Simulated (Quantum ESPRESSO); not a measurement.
# TaS2 (P-3m1) in Quantum ESPRESSO: further runs, part 2 of 2

Quantum ESPRESSO 7.5. The steps go on from the part before.

### 3 Phonons, PBEsol

pw.in reads:

```
&CONTROL
  calculation = 'scf'
  prefix = 'pwscf'
  outdir = './tmp'
  pseudo_dir = './pseudo'
  tprnfor = .true.
  tstress = .true.
  disk_io = 'low'
/
&SYSTEM
  ibrav = 0
  nat = 3
  ntyp = 2
  ecutwfc = 58
  nbnd = 19
  occupations = 'smearing'
  smearing = 'gaussian'
  degauss = 0.01999163
/
&ELECTRONS
  conv_thr = 6d-10
  electron_maxstep = 120
  mixing_beta = 0.5
/
ATOMIC_SPECIES
Ta   180.9479 Ta.upf
S     32.0600 S.upf
CELL_PARAMETERS angstrom
   3.3500000000    0.0000000000    0.0000000000
  -1.6750000000    2.9011851027    0.0000000000
   0.0000000000    0.0000000000    5.8600000000
ATOMIC_POSITIONS crystal
Ta     0.0000000000    0.0000000000    0.0000000000
S      0.6666666667    0.3333333333    0.7500000000
S      0.3333333333    0.6666666667    0.2500000000
K_POINTS automatic
9 9 5 0 0 0
```

relax.in reads:

```
&CONTROL
  calculation = 'vc-relax'
  prefix = 'pwscf'
  outdir = './tmp'
  pseudo_dir = './pseudo'
  tprnfor = .true.
  tstress = .true.
  disk_io = 'low'
  nstep = 40
  forc_conv_thr = 0.0001
  etot_conv_thr = 1d-06
/
&SYSTEM
  ibrav = 0
  nat = 3
  ntyp = 2
  ecutwfc = 58
  nbnd = 19
  occupations = 'smearing'
  smearing = 'gaussian'
  degauss = 0.01999163
/
&ELECTRONS
  conv_thr = 6d-10
  electron_maxstep = 120
  mixing_beta = 0.5
/
&IONS
  ion_dynamics = 'bfgs'
/
&CELL
  cell_dynamics = 'bfgs'
  press = 0
  press_conv_thr = 0.2
/
ATOMIC_SPECIES
Ta   180.9479 Ta.upf
S     32.0600 S.upf
CELL_PARAMETERS angstrom
   3.3500000000    0.0000000000    0.0000000000
  -1.6750000000    2.9011851027    0.0000000000
   0.0000000000    0.0000000000    5.8600000000
ATOMIC_POSITIONS crystal
Ta     0.0000000000    0.0000000000    0.0000000000
S      0.6666666667    0.3333333333    0.7500000000
S      0.3333333333    0.6666666667    0.2500000000
K_POINTS automatic
9 9 5 0 0 0
```

scf2.in reads:

```
&CONTROL
  calculation = 'scf'
  prefix = 'pwscf'
  outdir = './tmp'
  pseudo_dir = './pseudo'
  tprnfor = .true.
  tstress = .true.
  disk_io = 'low'
/
&SYSTEM
  ibrav = 0
  nat = 3
  ntyp = 2
  ecutwfc = 58
  nbnd = 19
  occupations = 'smearing'
  smearing = 'gaussian'
  degauss = 0.01999163
/
&ELECTRONS
  conv_thr = 1d-13
  electron_maxstep = 120
  mixing_beta = 0.5
  startingpot = 'file'
  startingwfc = 'file'
/
ATOMIC_SPECIES
Ta   180.9479 Ta.upf
S     32.0600 S.upf
CELL_PARAMETERS angstrom
   3.3230447002    0.0000000000    0.0000000000
  -1.6615223501    2.8778411283    0.0000000000
   0.0000000000    0.0000000000    5.9387360444
ATOMIC_POSITIONS crystal
Ta     0.0000000000    0.0000000000    0.0000000000
S      0.6666666667    0.3333333333    0.7413240513
S      0.3333333333    0.6666666667    0.2586759487
K_POINTS automatic
9 9 5 0 0 0
```

ph.in reads:

```
phonons of TaS2
&INPUTPH
  prefix = 'pwscf'
  outdir = './tmp'
  tr2_ph = 1d-16
  fildyn = 'dyn'
  niter_ph = 60
  alpha_mix(1) = 0.4
/
0.0000000000 0.0000000000 0.0000000000
```

dynmat.in reads:

```
&INPUT
  fildyn = 'dyn'
  asr = 'crystal'
  filout = 'dynmat.disp'
  fileig = 'dynmat.eig'
/
```

Potentials or basis: PseudoDojo 0.4.1 SR PBEsol standard.

On the command line:

```bash
> OMP_NUM_THREADS=1 pw.x -in pw.in > pw.out
> OMP_NUM_THREADS=1 pw.x -in relax.in > relax.out
> OMP_NUM_THREADS=1 pw.x -in scf2.in > scf2.out
> OMP_NUM_THREADS=1 ph.x -in ph.in > ph.out
> OMP_NUM_THREADS=1 dynmat.x -in dynmat.in > dynmat.out
```

pw.out:

```text
This program is part of the open-source Quantum ESPRESSO suite
     for quantum simulation of materials; please cite
[... 9 lines left out ...]
     --------------------
     sticks:   dense  smooth     PW     G-vecs:    dense   smooth      PW
     Sum         649     649    199                22937    22937    3755

     Using Slab Decomposition

     bravais-lattice index     =            0
     lattice parameter (alat)  =       6.3306  a.u.
     unit-cell volume          =     384.3390 (a.u.)^3
     number of atoms/cell      =            3
     number of atomic types    =            2
     number of electrons       =        25.00
     number of Kohn-Sham states=           19
     kinetic-energy cutoff     =      58.0000  Ry
     charge density cutoff     =     232.0000  Ry
     scf convergence threshold =      6.0E-10
     mixing beta               =       0.5000
     number of iterations used =            8  plain     mixing
     Exchange-correlation= PBESOL
                           (   1   4  10   8   0   0   0)

     celldm(1)=   6.330583  celldm(2)=   0.000000  celldm(3)=   0.000000
     celldm(4)=   0.000000  celldm(5)=   0.000000  celldm(6)=   0.000000

     crystal axes: (cart. coord. in units of alat)
               a(1) = (   1.000000   0.000000   0.000000 )
               a(2) = (  -0.500000   0.866025   0.000000 )
               a(3) = (   0.000000   0.000000   1.749254 )

[... 110 lines left out ...]
     Threshold (ethr) on eigenvalues was too large:
     Diagonalizing with lowered threshold

     Davidson diagonalization with overlap
     ethr =  4.37E-04,  avg # of iterations =  2.2

     total energy              =    -174.44511911 Ry
     estimated scf accuracy    <       0.11700513 Ry
[... 19 lines left out ...]
     total energy              =    -174.47017006 Ry
     estimated scf accuracy    <       0.00055978 Ry

     iteration #  5     ecut=    58.00 Ry     beta= 0.50
     Davidson diagonalization with overlap
     c_bands:  1 eigenvalues not converged
     ethr =  2.24E-06,  avg # of iterations =  6.0

     total energy              =    -174.47022998 Ry
     estimated scf accuracy    <       0.00008226 Ry

     iteration #  6     ecut=    58.00 Ry     beta= 0.50
     Davidson diagonalization with overlap
     ethr =  3.29E-07,  avg # of iterations =  2.0
[... 25 lines left out ...]
     iteration # 10     ecut=    58.00 Ry     beta= 0.50
     Davidson diagonalization with overlap
     ethr =  5.11E-12,  avg # of iterations =  2.6

     End of self-consistent calculation

          k = 0.0000 0.0000 0.0000 (  2901 PWs)   bands (ev):

   -58.1739 -24.6583 -24.6193 -24.6193  -4.6031  -2.4977   3.5223   6.2782
     6.2782   9.2150   9.7660   9.7660  10.5524  10.5524  10.7897  14.6306
    14.6306  15.6279  15.9667
[... 291 lines left out ...]
   -58.1597 -24.8774 -24.7638 -24.5937  -2.6372  -2.3040   4.2434   5.0173
     5.9892   6.4779   6.9166   7.5189  11.0228  12.0254  13.0135  14.5158
    16.4675  16.9239  17.8408

     the Fermi energy is    10.5228 ev

!    total energy              =    -174.47024645 Ry
     estimated scf accuracy    <          2.9E-11 Ry
     smearing contrib. (-TS)   =      -0.00425364 Ry
     internal energy E=F+TS    =    -174.46599281 Ry

     The total energy is F=E-TS. E is the sum of the following terms:
     one-electron contribution =     -62.03700683 Ry
     hartree contribution      =      40.38700185 Ry
     xc contribution           =     -42.11160161 Ry
     ewald contribution        =    -110.70438622 Ry

     convergence has been achieved in  10 iterations

     Forces acting on atoms (cartesian axes, Ry/au):

     atom    1 type  1   force =     0.00000000   -0.00000000    0.00000000
     atom    2 type  2   force =     0.00000000    0.00000000   -0.03718043
     atom    3 type  2   force =    -0.00000000   -0.00000000    0.03718043

     Total force =     0.052581     Total SCF correction =     0.000014

     Computing stress (Cartesian axis) and pressure

          total   stress  (Ry/bohr**3)                   (kbar)     P=       43.52
   0.00017982   0.00000000   0.00000000           26.45        0.00        0.00
  -0.00000000   0.00017982   0.00000000           -0.00       26.45        0.00
   0.00000000   0.00000000   0.00052792            0.00        0.00       77.66

=------------------------------------------------------------------------------=
   JOB DONE.
=------------------------------------------------------------------------------=
```

What came out:

| Quantity | Value |
| --- | --- |
| Free energy | -2373.8485 eV |
| Relaxed volume | 18.93 Å³/atom |
| Relaxed cell | a = 3.323 Å, b = 3.323 Å, c = 5.939 Å, α = 90.00°, β = 90.00°, γ = 120.00° |
| Space group after relaxing (to 0.05 Å) | P-3m1 (No. 164) |
| Pressure after relaxing | 0.0 GPa |
| Band gap on the k mesh | none (metal or under the smearing width) |
| Highest phonon frequency at Γ | 371 cm⁻¹ |

The path:
| step | energy change (eV) | largest force (eV/Å) | pressure (GPa) | volume (Å³) |
| --- | --- | --- | --- | --- |
| 1 | 0.0000 | 0.9559 | 4.35 | 56.95 |
| 2 | -0.0459 | 0.2058 | -0.56 | 58.22 |
| 3 | -0.0524 | 0.0794 | -0.93 | 58.13 |
| 4 | -0.0583 | 0.0091 | -0.68 | 57.70 |
| 5 | -0.0594 | 0.0055 | -0.18 | 57.35 |
| 6 | -0.0595 | 0.0102 | -0.06 | 57.30 |
| 7 | -0.0595 | 0.0216 | 0.02 | 57.26 |
| 8 | -0.0595 | 0.0277 | 0.07 | 57.21 |
| 9 | -0.0596 | 0.0319 | 0.11 | 57.15 |
| 10 | -0.0597 | 0.0332 | 0.14 | 57.05 |
| 11 | -0.0598 | 0.0287 | 0.15 | 56.91 |
| 12 | -0.0599 | 0.0144 | 0.10 | 56.77 |
| 13 | -0.0599 | 0.0066 | 0.05 | 56.77 |
| 14 | -0.0599 | 0.0000 | 0.00 | 56.79 |

Final structure:
```
Ta S
1.0
     3.32304    0.00000    0.00000
    -1.66152    2.87784    0.00000
     0.00000    0.00000    5.93874
Ta S
1 2
Cartesian
  0.0000 0.0000 0.0000
  1.6615 0.9593 4.4025
  0.0000 1.9186 1.5362
```

Phonon frequencies in cm⁻¹ (negative: imaginary):
| q point | frequencies |
| --- | --- |
| (0.000, 0.000, 0.000) | -3 -3 -3 218 218 264 264 368 371 |

Optical modes at Γ, degenerate ones joined:
```csv
cm⁻¹,components,symmetry,active in
218,2,Eu,IR
264,2,Eg,Raman
368,1,A1g,Raman
371,1,A2u,IR
```

Caveat: the mesh is thin for the phonons of a metal; the layers were relaxed without a dispersion term, so their spacing and the soft interlayer modes are unreliable; this functional lacks dispersion, which binds the layers, so the pressure and a relaxed spacing across them are unreliable.
